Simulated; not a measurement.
## Relaxing Al8Ga8P17

Theory: DFT PBE, scalar-relativistic, plane waves, PAW. (420 eV cutoff, 2×2×2 k-mesh, shifted by half a step, Gaussian smearing of 0.01 eV, collinear spin)

What was changed: P interstitial, charge +2, atoms relaxed at the host's cell.

In a supercell of 33 atoms the defect feels its periodic images.

Command:

```bash
dft run input.yaml --threads 4 --pin off --max-ram 10240MiB --backend cpu --events-out ev --progress --plain --runs-dir out
```

Input:

```yaml
crystal:
  lattice:
    - [-7.7921502839, 0.0, -5.5019999428]
    - [7.7921502839, 0.0, -5.5019999428]
    - [0.0, -7.7921502839, 5.5019999428]
  atoms:
    - { symbol: Al, position: [0.0114044524, 0.7576893354, 0.2718698391] }
    - { symbol: Al, position: [0.2460703871, 0.004056617, 0.7546525695] }
    - { symbol: Al, position: [0.2428950786, 0.4999289987, 0.2491018078] }
    - { symbol: Al, position: [0.7400711038, -0.0051748839, 0.249094415] }
    - { symbol: Al, position: [0.0043050776, 0.245375198, 0.7541839236] }
    - { symbol: Al, position: [0.4825798818, 0.7499034853, 0.7357666788], spin: 0.091 }
    - { symbol: Al, position: [0.4889993194, 0.25155411, 0.2352645205] }
    - { symbol: Al, position: [0.8200403163, 0.500234336, 0.8383893009], spin: 0.091 }
    - { symbol: Ga, position: [0.5044335825, 0.013250911, 0.5101164344] }
    - { symbol: Ga, position: [0.7495750947, 0.2340412113, 0.011815484] }
    - { symbol: Ga, position: [0.738338698, 0.7503243409, 0.4796294669] }
    - { symbol: Ga, position: [0.2143605431, 0.2348360256, 0.4781846089], spin: 0.091 }
    - { symbol: Ga, position: [0.4981154737, 0.5026453203, -0.0100561586], spin: 0.091 }
    - { symbol: Ga, position: [0.9929749049, -0.0121592699, -0.005188253] }
    - { symbol: Ga, position: [-0.0140076911, 0.4995149768, 0.4957740499] }
    - { symbol: Ga, position: [0.2601880988, 0.7552400207, 0.0095974937] }
    - { symbol: P, position: [0.9780830015, 0.9810961883, 0.2365776923] }
    - { symbol: P, position: [0.2497883591, 0.2502866257, 0.7459191147], spin: 0.091 }
    - { symbol: P, position: [0.2550291473, 0.7583374621, 0.2584246823] }
    - { symbol: P, position: [0.7395706764, 0.2427134889, 0.2567737519] }
    - { symbol: P, position: [1.0176623929, 0.4996156185, 0.7579901074] }
    - { symbol: P, position: [0.493887497, 1.0076983232, 0.7534867511] }
    - { symbol: P, position: [0.4881347173, 0.4995798029, 0.2383405967] }
    - { symbol: P, position: [0.7278777541, 0.7588288829, 0.7260918719], spin: 0.091 }
    - { symbol: P, position: [-0.0024386915, 0.756281588, 0.5120040707] }
    - { symbol: P, position: [0.2441785845, -0.0053568922, -0.0021241732] }
    - { symbol: P, position: [0.2300926249, 0.4973539409, 0.4907987821], spin: 0.091 }
    - { symbol: P, position: [0.7491584476, 0.00805825, 0.502498918] }
    - { symbol: P, position: [-0.003378921, 0.2420481041, -7.73295e-05] }
    - { symbol: P, position: [0.4992214197, 0.7487327324, -0.0004719992], spin: 0.091 }
    - { symbol: P, position: [0.465347354, 0.2447426808, 0.4731503094], spin: 0.091 }
    - { symbol: P, position: [0.7647683011, 0.493338298, 0.0527921236], spin: 0.091 }
    - { symbol: P, position: [0.5790704159, 0.5033342878, 0.6933050035], spin: 0.091 }
  host:
    lattice:
      - [3.896075142, 0.0, 0.0]
      - [0.0, 3.896075142, 0.0]
      - [0.0, 0.0, 5.5019999428]
    atoms:
      - { symbol: Al, position: [0.5, 0.5, 0.5] }
      - { symbol: Ga, position: [0.0, 0.0, 0.0] }
      - { symbol: P, position: [0.0, 0.5, 0.2511565544] }
      - { symbol: P, position: [0.5, 0.0, 0.7488434456] }
total_charge: 2
basis:
  ecutwfc: 420
  xc_grid: 2
kpoints:
  mp_grid: { grid: [2, 2, 2], shift: [0.5, 0.5, 0.5] }
hamiltonian:
  xc: pbe
scf:
  occupations: { method: gaussian, width: 0.01 }
output:
  forces: true
  stress: false
  eigenvalues: true
  populations: true
  charged_corrections:
    defect_position: [0.5, 0.5, 0.75]
    epsilon: [[11.5754, 0.0, 0.0], [0.0, 11.5754, 0.0], [0.0, 0.0, 11.6347]]
  write_density: true
  write_potential: true
  elf: true
  volumetric_format: npy
magnetization:
  spin_polarized: true
relax:
  adjacent_minimum: "off"
  f_tol: 0.025
  max_steps: 45
```

F is the free energy.

Steps:

| step | F − F(1) (eV) | largest force component (eV/Å) |
| --- | --- | --- |
| 1 | 0.0000 | 0.720 |
| 2 | -0.1641 | 0.312 |
| 3 | -0.2146 | 0.112 |
| 4 | -0.2385 | 0.148 |
| 5 | -0.2579 | 0.135 |
| 6 | -0.2646 | 0.078 |
| 7 | -0.2684 | 0.095 |
| 8 | -0.2731 | 0.040 |
| 9 | -0.2849 | 0.065 |
| 10 | -0.3072 | 0.134 |
| 11 | -0.2633 | 0.812 |
| 12 | -0.3298 | 0.126 |
| 13 | -0.3239 | 0.234 |
| 14 | -0.3362 | 0.057 |
| 15 | -0.3386 | 0.057 |
| 16 | -0.3449 | 0.157 |
| 17 | -0.3677 | 0.319 |
| 18 | -0.3902 | 0.550 |
| 19 | -0.3968 | 0.786 |
| 20 | -0.5026 | 0.105 |
| 21 | -0.5035 | 0.129 |
| 22 | -0.5069 | 0.036 |
| 23 | -0.5081 | 0.018 |

Relaxed structure:

```cif
data_structure
_symmetry_space_group_name_H-M 'P 1'
_symmetry_Int_Tables_number 1
_cell_length_a 9.5388
_cell_length_b 9.5388
_cell_length_c 9.5388
_cell_angle_alpha 109.433
_cell_angle_beta 109.433
_cell_angle_gamma 109.549
_cell_volume 668.14
loop_
_atom_site_label
_atom_site_type_symbol
_atom_site_fract_x
_atom_site_fract_y
_atom_site_fract_z
_atom_site_occupancy
Al1 Al 0.99518 0.73822 0.24873 1
Al2 Al 0.24871 0.98738 0.75758 1
Al3 Al 0.25987 0.50798 0.24364 1
Al4 Al 0.73794 0.99562 0.24881 1
Al5 Al 0.98708 0.24909 0.75750 1
Al6 Al 0.51546 0.77192 0.76084 1
Al7 Al 0.50766 0.26019 0.24369 1
Al8 Al 0.77154 0.51582 0.76091 1
Ga1 Ga 0.49692 0.00175 0.50489 1
Ga2 Ga 0.75352 0.25617 0.00751 1
Ga3 Ga 0.75494 0.75529 0.50487 1
Ga4 Ga 0.17427 0.17433 0.50676 1
Ga5 Ga 0.50649 0.50693 0.00057 1
Ga6 Ga 0.01105 0.01141 0.00504 1
Ga7 Ga 0.00141 0.49731 0.50494 1
Ga8 Ga 0.25587 0.75388 0.00763 1
P1 P 0.97480 0.97513 0.23171 1
P2 P 0.23869 0.23900 0.78364 1
P3 P 0.25037 0.75552 0.25411 1
P4 P 0.75521 0.25075 0.25405 1
P5 P 0.01251 0.50397 0.75774 1
P6 P 0.50355 0.01285 0.75766 1
P7 P 0.50888 0.50920 0.25107 1
P8 P 0.76113 0.76148 0.75760 1
P9 P 0.00295 0.74709 0.50243 1
P10 P 0.25710 0.00322 0.01147 1
P11 P 0.26751 0.52091 0.49892 1
P12 P 0.74673 0.00331 0.50244 1
P13 P 0.00289 0.25746 0.01140 1
P14 P 0.49762 0.75047 0.99603 1
P15 P 0.52048 0.26788 0.49895 1
P16 P 0.74999 0.49790 0.99601 1
P17 P 0.42807 0.42852 0.62454 1
```

The run converged. The run took 27 min on 4 threads of AMD EPYC 7R43 64-Core Processor (Zen 3) (shared host), peak memory 2.3 GiB.